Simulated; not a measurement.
Na$_{2}$MgPb: reading a single point

```xyz
8
Lattice="5.0667 0.0000 0.0000 -2.5334 4.3879 0.0000 0.0000 0.0000 10.0848" Properties=species:S:1:pos:R:3 pbc="T T T"
Na   -0.0003    2.9254    5.8573
Na    2.5331    1.4625    0.8149
Na   -0.0003    2.9254    9.2700
Na    2.5334    1.4629    4.2276
Mg    0.0000    0.0000    2.5212
Mg    0.0000    0.0000    7.5636
Pb   -0.0003    2.9254    2.5212
Pb    2.5331    1.4625    7.5636
```

Level: PBE, no spin polarisation; 420 eV; 8×8×4 Γ-centred mesh; fermi-dirac occupations (width 0.0568 eV); the program, fixed geometry.

Q: Metal or insulator?

A: It is a metal, with about 0.46 states/eV a cell as the mean within 0.25 eV of the Fermi level, mostly Pb p (78 %).

Q: Are the atoms at rest?

A: Nearly at rest: the largest force is 0.044 eV/Å.

Q: What is the formation energy?

A: -0.15 eV an atom against the elements' usual phases (free molecules for gases, crystals otherwise, with no correction for O₂ or N₂), so it is bound against them; other compounds may still compete. Relaxing would lower it.

Q: Is the cell too large or too small?

A: The pressure is 1.2 GPa (compression positive), so with the atoms held at these fractions the cell would first expand.

Origin: a database entry at a rescaled volume.

Time and hardware: the run behind this (8 atoms in its input) took 91 s of wall time on one thread (processor not recorded). The program was a development build.
